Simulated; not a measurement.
# CdO2: equation of state with LDA

CdO2:

```xyz
3
Lattice="3.4762 0.0000 0.0000 -1.7381 3.0105 0.0000 0.0000 0.0000 4.1481" Properties=species:S:1:pos:R:3 pbc="T T T"
Cd    0.0000    0.0000    0.0000
O     0.0000    2.0070    1.0130
O     1.7381    1.0035    3.1350
```

The cell comes from a database or a generator and needn't be the stable form of this composition.

```json
{
 "Program": "unnamed code",
 "Task": "equation of state",
 "Functional": "LDA",
 "Potentials or basis": "all-electron LAPW, scalar-relativistic",
 "Basis error allowed": "0.002 eV/atom",
 "k mesh": "9 × 9 × 7",
 "Occupations": "fermi-dirac, width 0.05 eV",
 "Spin": "no spin polarisation"
}
```

| Quantity | Value |
| --- | --- |
| Equilibrium volume | 12.29 Å³/atom (rough: see the caveat) |
| Bulk modulus at fixed shape and positions | 138 GPa (rough) |

Energy against volume, from the lowest point:
| volume (Å³/atom) | energy (meV/atom) |
| --- | --- |
| 13.602 | 0.00 |
| 13.891 | 21.00 |
| 14.181 | 44.63 |
| 14.470 | 70.51 |
| 14.760 | 98.33 |
| 15.049 | 127.79 |
| 15.338 | 158.66 |

All runs of the series together: 74 s on 2 threads of Arm Neoverse V2, on a shared host.

Caveat: the minimum lies near or beyond the end of the volumes run; the cell was scaled at fixed shape and fractional positions, which overstates the stiffness of a crystal with free parameters, most of all of layers and chains.
